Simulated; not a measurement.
# NMR crystallography of In2O3 with Ti replacing In: given against relaxed positions

Start: a supercell of In2O3 (corundum type, R-3c) built from a Materials Project structure (computed, not necessarily an observed phase), with all atoms left at the host's positions.

Space group R3:H (No. 146); a = 11.0324, c = 14.5911 Å, γ = 120.00°.

```csv
site,Wyckoff,site symmetry,x,y,z
Ti,3a,3.,0.0000,0.0000,0.6429
In2,9b,1,0.8333,0.1667,0.3096
In5,3a,3.,0.0000,0.0000,0.8571
In6,9b,1,0.8333,0.1667,0.5238
In9,3a,3.,0.0000,0.0000,0.3571
In10,9b,1,0.1667,0.8333,0.6904
In13,3a,3.,0.0000,0.0000,0.1429
In14,9b,1,0.1667,0.8333,0.4762
O17,9b,1,0.8333,0.8149,0.4167
O18,9b,1,0.3333,0.3149,0.4167
O19,9b,1,0.8333,0.3149,0.4167
O20,9b,1,0.0000,0.1482,0.7500
O29,9b,1,0.1667,0.1851,0.5833
O30,9b,1,0.6667,0.6851,0.5833
O31,9b,1,0.1667,0.6851,0.5833
O32,9b,1,0.0000,0.8518,0.2500
```

One atom of each set is listed; the run and its k-mesh use a cell of 40 atoms with edges of 8.01, 8.01, 8.01 Å.

Method: Kohn–Sham DFT, PBE, plane waves and PAW, scalar-relativistic, 420 eV cutoff, Γ-centred 3×3×3 k-points, Fermi–Dirac smearing 0.01 eV, cell charge +1.

The largest force at the start is 3.1 eV/Å. Relaxing the ions at fixed cell moves them by 0.247 Å at most (atom 37, O) and 0.078 Å rms.

| site | moved (Å) | first shell before | first shell after | V_zz before (10²¹ V/m²) | η before |
| --- | --- | --- | --- | --- | --- |
| Ti | 0.015 | 6 O at 2.13–2.26 Å | 6 O at 1.90–2.16 Å | 2.07 | 0.00 |
| In2 | 0.013 | 6 O at 2.13–2.26 Å | 6 O at 2.13–2.29 Å | 4.33 | 0.18 |
| In5 | 0.036 | 6 O at 2.13–2.26 Å | 6 O at 2.15–2.27 Å | 4.69 | 0.00 |
| In6 | 0.031 | 6 O at 2.13–2.26 Å | 6 O at 2.13–2.28 Å | 4.31 | 0.56 |
| In10 | 0.020 | 6 O at 2.13–2.26 Å | 6 O at 2.13–2.35 Å | 4.39 | 0.23 |
| In14 | 0.059 | 6 O at 2.13–2.26 Å | 6 O at 2.12–2.49 Å | 5.16 | 0.49 |
| O20 | 0.093 | 3 In at 2.13–2.26 Å, 1 Ti at 2.26 Å | 3 In at 2.14–2.27 Å, 1 Ti at 2.16 Å | -4.53 | 0.49 |
| O29 | 0.247 | 1 Ti at 2.13 Å, 3 In at 2.13–2.26 Å | 1 Ti at 1.90 Å, 2 In at 2.19–2.35 Å; also 1 In at 2.49 Å | -3.65 | 0.69 |
| O30 | 0.035 | 4 In at 2.13–2.26 Å | 4 In at 2.14–2.27 Å | -4.32 | 0.53 |
| O32 | 0.030 | 4 In at 2.13–2.26 Å | 4 In at 2.13–2.28 Å | -4.77 | 0.51 |

Question: How do the gradients change?

Answer: 

```csv
site,V_zz after,η after,change of V_zz
Ti,3.05,0.00,+0.98
In2,4.41,0.40,+0.08
In5,3.85,0.00,-0.84
In6,5.10,0.89,+0.79
In10,5.67,0.30,+1.28
In14,8.70,0.32,+3.54
O20,-4.47,0.31,+0.06
O29,3.15,0.74,–
O30,-4.19,0.51,+0.13
O32,-4.91,0.51,-0.14
```

The largest change of V_zz along a kept axis is on In14, from 5.16 to 8.70. In per cent, |V_zz| changes by +47 on Ti, -18 to +69 on In, -3 to +3 on O (all sites that start above 0.5, bar those whose gradient vanishes or changes sign or whose main axis turns by over 40°). Where |V_zz| stays above 0.1 and the axes keep their order, η moves most on In6, from 0.56 to 0.89. On In10 V_xx and V_yy change places (or their axes turn by over 50°), so the two values of η hide a larger change. On O29 the largest principal value lies along another axis in the second run, so the two V_zz can't be compared directly. The table leaves out 6 of the 16 sites, with |V_zz| up to 5.13; their tensors move by 0.87 at most along any direction. The statements above cover all sites. The host's own positions weren't relaxed first, so part of the change far from the defect can be the host's relaxation.

The defect repeats with the cell of 40 atoms, so it feels its images: sites between two images don't show the values beside a lone defect, and zeros or small values of η there can come from the images' arrangement. In and O carry a gradient in the pure host already, so the values there aren't the defect's effect alone. A uniform background compensates the cell's charge. Without spin–orbit coupling (the program notes it for In) the gradients can shift by some per cent, and by up to a factor of two, as the program warns.
Before: The neighbours have not yet relaxed around the defect (largest force 3.1 eV/Å), so the values at and beside it are those of a strained start, not of the defect in a real crystal.
After: The relaxation keeps the site symmetry 3 of the start, so the impurity can move only along its axis; a start off the site could end lower.

Of two timed runs behind this (inputs of 40 atoms), the shorter took 2.9 min of wall time and the longer 10 min, on one thread of Arm Neoverse V1. Launch command: `dft run input.yaml --threads 1 --pin off --max-ram 3072MiB --backend cpu --events-out ev --progress --plain --runs-dir out`. The machines were shared with other jobs. The program was a development build.
